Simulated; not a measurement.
Space group R-3m:H (No. 166). a = 4.041 Å, b = 4.041 Å, c = 21.954 Å, α = 90.00°, β = 90.00°, γ = 120.00°
| atom | site | symmetry | x | y | z |
| --- | --- | --- | --- | --- | --- |
| K | 3a | -3m | 0.0000 | 0.0000 | 0.0000 |
| Y | 3b | -3m | 0.6667 | 0.3333 | 0.8333 |
| S | 6c | 3m | 0.3333 | 0.6667 | 0.9010 |

Equation of state of this KYS2 structure (not necessarily the ground state), with shape and atoms relaxed at each volume where symmetry leaves them free. All numbers below come from DFT r2SCAN, scalar-relativistic, plane waves, PAW.

Cutoff 500 eV; k points 9×9×9 on the computed 4-atom cell (Γ-centred); Gaussian smearing, width 0.02 eV; no spin polarisation.

```csv
V (Å³/atom),E − E(largest V) (meV/atom),P (GPa),gap on mesh (eV)
24.321,3.42,3.36,2.64
25.098,-8.36,1.55,2.71
25.874,-12.05,0.02,2.77
26.650,-8.92,-1.28,2.83
27.426,0.00,-2.40,2.87
```

**Question.** Fit a third-order Birch–Murnaghan equation to E(V).

**Answer.** V0 = 25.88 Å³/atom, B0 = 47 GPa, B0' = 4.6.

Wall times with 4 atoms in the input, where recorded: r2SCAN fixed-volume relaxation (4 runs), 1.7 to 2 min each; r2SCAN cell relaxation, 2.2 min. They ran on one thread (processor not recorded). The times give a sense of scale, and aren't a controlled comparison. The program was a development build.
